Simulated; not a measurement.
## InTe: pressure against volume scale

All results are calculated. Periodic Kohn-Sham DFT of a crystal at fixed atoms, scaled to volume_scale times the given cell; pressure positive in compression, energy less spherical unpolarised free atoms, largest_vzz the field gradient of largest size among the nuclei.

The cell before it is scaled or strained (space group Pm-3m, No. 221):
```
cell vectors (Å)
   3.6100     0.0000     0.0000
   0.0000     3.6100     0.0000
   0.0000     0.0000     3.6100
atoms (fractions of the cell vectors)
In  0.00000  0.00000  0.00000
Te  0.50000  0.50000  0.50000
```

Settings of every row: method frozen-core PAW; functional LDA; relativity scalar; k mesh 10x10x10; filling fermi-dirac; smearing width 0.05 eV; wave cutoff 420 eV; paw set soft_2.

Atom start moment: 0 on all atoms.

Limits: PAW files made with PBE; no spin-orbit coupling on heavy atoms.

| row | volume scale | V (Å³/atom) | pressure (GPa) |
| --- | --- | --- | --- |
| 1 | 0.94 | 22.112 | 14.32 |
| 2 | 0.96 | 22.582 | 12.064 |
| 3 | 0.98 | 23.052 | 10.034 |
| 4 | 0.99 | 23.288 | 9.091 |
| 5 | 1 | 23.523 | 8.19 |
| 6 | 1.01 | 23.758 | 7.328 |
| 7 | 1.02 | 23.993 | 6.508 |
| 8 | 1.04 | 24.464 | 4.997 |
| 9 | 1.06 | 24.934 | ? |

Question: what pressure should row 9 give?

Worked fit of pressure. Take u = (V_r/V)^(2/3) − 1 with V_r = 23.405 Å³ an atom, which is twice the finite (Eulerian) strain; such expansions in the strain, on which the Birch-Murnaghan equation of state is built, carry the rest volume and the bulk modulus. The shown rows have u = 0.03861, 0.02415, 0.01018, 0.00335, -0.00335, -0.00993, -0.01641, -0.02907. Least squares give pressure = 8.6318 + 134.562 × u + 327.76 × u² GPa; a straight line predicts inner rows, each left out in turn, worse (root mean square 0.11 against 0.0065 GPa). The rows lie off it by 0.004, -0.009, -0.002, 0.005, 0.005, 0.000, -0.004, 0.000 (root mean square 0.0046 GPa). The withheld row has u = -0.04131, so the fit gives 8.6318 + 134.562 × (-0.04131) + 327.76 × (-0.04131)² = 3.632 GPa.

The calculation gave 3.658 GPa. The fit lies 0.026 GPa (0.24 % of the column's range) below it; its largest miss of a shown row is 0.009 GPa. This row lies beyond the range of the fit.

Run times: 9 timed runs behind this (inputs of 2 atoms) took 4.5 to 14 s of wall time each (median 5 s), on one thread of Arm Neoverse V2. Launch command: `dft run input.yaml --threads 1 --pin off --max-ram 3072MiB --backend cpu --events-out ev --progress --plain --runs-dir out`. The hosts were shared, so the times are rough. The program was a development build.
